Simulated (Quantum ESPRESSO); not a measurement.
Runs of Quantum ESPRESSO 7.5 on PIr2. It takes space group Fm-3m (No. 225, cubic). The conventional cell has a = 5.535 Å, b = 5.535 Å, c = 5.535 Å, α = 90.00°, β = 90.00°, γ = 90.00°. Ir (site symmetry -43m) is surrounded by 4 P at 2.40 Å. P (site symmetry m-3m) has 8 Ir at 2.40 Å as nearest neighbours. 

| task | level | potentials or basis | cell | k mesh | cutoff (eV) | SCF threshold | form of the LDA correlation | symmetry | gap on the mesh (eV) | pressure (GPa) | V0 of scaled cells (Å³/atom) | B0 (GPa) |
| --- | --- | --- | --- | --- | --- | --- | --- | --- | --- | --- | --- | --- |
| band structure | PBEsol | GBRV 1.5 PBEsol | as given | 8 × 8 × 8 | 612 | 6e-10 Ry | - | - | none | -0.3 | - | - |
| equation of state | LDA | GBRV 1.5 LDA | as given | 8 × 8 × 8 | 612 | 6e-10 Ry | PZ81 | - | - | - | 13.93 | 317 |
| single point | PBEsol | GBRV 1.5 PBEsol | as given | 8 × 8 × 8 | 612 | 6e-10 Ry | - | - | none | -0.3 | - | - |
| equation of state | PBEsol | GBRV 1.5 PBEsol | as given | 8 × 8 × 8 | 612 | 6e-10 Ry | - | - | - | - | 14.12 | 304 |
| band structure | LDA | GBRV 1.5 LDA | as given | 8 × 8 × 8 | 612 | 6e-10 Ry | PZ81 | - | none | -4.6 | - | - |
| equation of state | r2SCAN | SG15 PBE 1.2 | as given | 6 × 6 × 6 | 925 | 1e-08 Ry | - | off | - | - | (a) | (b) |
| band structure | r2SCAN | SG15 PBE 1.2 | as given | 6 × 6 × 6 | 925 | 1e-08 Ry | - | off | none | 2.9 | - | - |
| single point | PBEsol | GBRV 1.5 PBEsol | atoms moved at random, drawn with an rms of 0.05 Å | 8 × 8 × 8 | 612 | 6e-10 Ry | - | - | none | 0.1 | - | - |

Alike in all rows: no spin polarisation; smearing fermi-dirac 0.05 eV.

Problem. Estimate the missing entries.

Solution. (a) 14.27; (b) 301.

Caveats: spin-orbit coupling is left out, which moves the levels of the heavy elements (some runs); some levels on the path didn't converge (some runs); the potentials were made for another functional, which shifts forces and pressure (some runs).

A k mesh can miss the band edges, and the runs leave out spin-orbit coupling on Ir.

A gap of «none» marks a metal or a gap under the smearing width.

The runs don't all hold the same shells in valence.

Wall-clock times with 3 atoms in the input: PBEsol single point (2 runs), 14 to 64 s each; LDA band structure, 41 s; PBEsol band structure, 42 s; LDA equation of state, 79 s; PBEsol equation of state, 89 s; r2SCAN band structure, 4.3 min; r2SCAN equation of state, 21 min. They ran on 2 MPI ranks of Arm Neoverse V2. Launch command of the longest: `OMP_NUM_THREADS=1 mpirun -n 2 pw.x -nk 2 -in pw.in > pw.out`. This isn't a like-for-like benchmark. The hosts were shared, so the times are rough.
